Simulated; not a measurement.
Two runs on TiGa

The cell is the one relaxed in the Materials Project (mp-2767); entries there can be hypothetical. The listed cell was then made from it by scaling, straining or moving an atom.

First run: DFT, r2SCAN, PAW with the program's default frozen-core files, scalar-relativistic.

Command: `dft run input.yaml --threads 1 --pin off --max-ram 2048MiB --backend cpu --events-out ev --progress --plain --runs-dir out` The run took about 92 s on 1 thread of a shared machine.

```yaml
crystal:
  lattice:
    - [2.8327539677, 0.0, 0.0]
    - [0.0, 2.8327539677, 0.0]
    - [0.0, 0.0, 4.0049056697]
  atoms:
    - { symbol: Ti, position: [0.5, 0.5, 0.5] }
    - { symbol: Ga, position: [0.0, 0.0, 0.0] }
kpoints:
  mp_grid: { grid: [12, 12, 8] }
scf:
  occupations: { method: fermi_dirac, width: 0.05 }
hamiltonian:
  xc: r2scan
  pseudopotentials: { kind: paw }
output:
  forces: true
  stress: true
  efg: { contact_densities: true }
  write_density: true
  write_potential: true
  elf: true
  volumetric_format: npy
relax:
  f_tol: 0.005
  max_steps: 80
  cell: {}
```

Result: converged; relaxed volume 15.440 Å³/atom; 31 SCF iterations in all.

Spin polarisation is left out, and whether a magnetic state lies lower isn't shown here.

The input is then changed:

```diff
@@ -10,5 +10,6 @@
   mp_grid: { grid: [12, 12, 8] }
 scf:
-  occupations: { method: fermi_dirac, width: 0.05 }
+  occupations: { method: fermi_dirac, width: 0.001 }
+  n_extra_bands: 8
 hamiltonian:
   xc: r2scan
@@ -18,8 +19,4 @@
   stress: true
   efg: { contact_densities: true }
-  write_density: true
-  write_potential: true
-  elf: true
-  volumetric_format: npy
 relax:
   f_tol: 0.005
```

Problem. What does the second run give?

Solution. It converged; energy at zero smearing +0.4 meV/atom from the first run; relaxed volume 15.438 Å³/atom; 33 SCF iterations in all.
